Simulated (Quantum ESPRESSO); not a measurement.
# InRh in Quantum ESPRESSO: the effect of target pressure

Crystal: InRh.

```
In Rh
1.0
     3.19600    0.00000    0.00000
     0.00000    3.19600    0.00000
     0.00000    0.00000    3.19600
In Rh
1 1
Cartesian
  1.5980 1.5980 1.5980
  0.0000 0.0000 0.0000
```

Alike in all runs:

- Program: Quantum ESPRESSO 7.5
- Task: relaxation of cell and atoms
- Functional: PBEsol
- Potentials or basis: GBRV 1.5 PBEsol
- Cutoff: 871 eV
- Density cutoff: 7007 eV
- k mesh: 8 × 8 × 8
- Occupations: fermi-dirac, width 0.05 eV
- Spin: no spin polarisation

Each run relaxes the cell or the atoms first.

Question: One run gave: relaxed volume 14.69 Å³/atom. Which target pressure did it use?
A. 10 GPa
B. 0 GPa
C. 20 GPa
D. 5 GPa
E. 2 GPa

Answer: C.

| target pressure | relaxed volume (Å³/atom) |
| --- | --- |
| 0 GPa | 16.06 |
| 2 GPa | 15.89 |
| 5 GPa | 15.65 |
| 10 GPa | 15.29 |
| 20 GPa | 14.69 |
| 30 GPa | 14.20 |

Cost: 6 timed runs behind this (PBEsol cell relaxation; inputs of 2 atoms) took 64 to 92 s of wall time each (median 75 s), on 2 MPI ranks of Intel Xeon Platinum 8259CL (Skylake/Cascade Lake). The hosts were shared, so the times are rough.
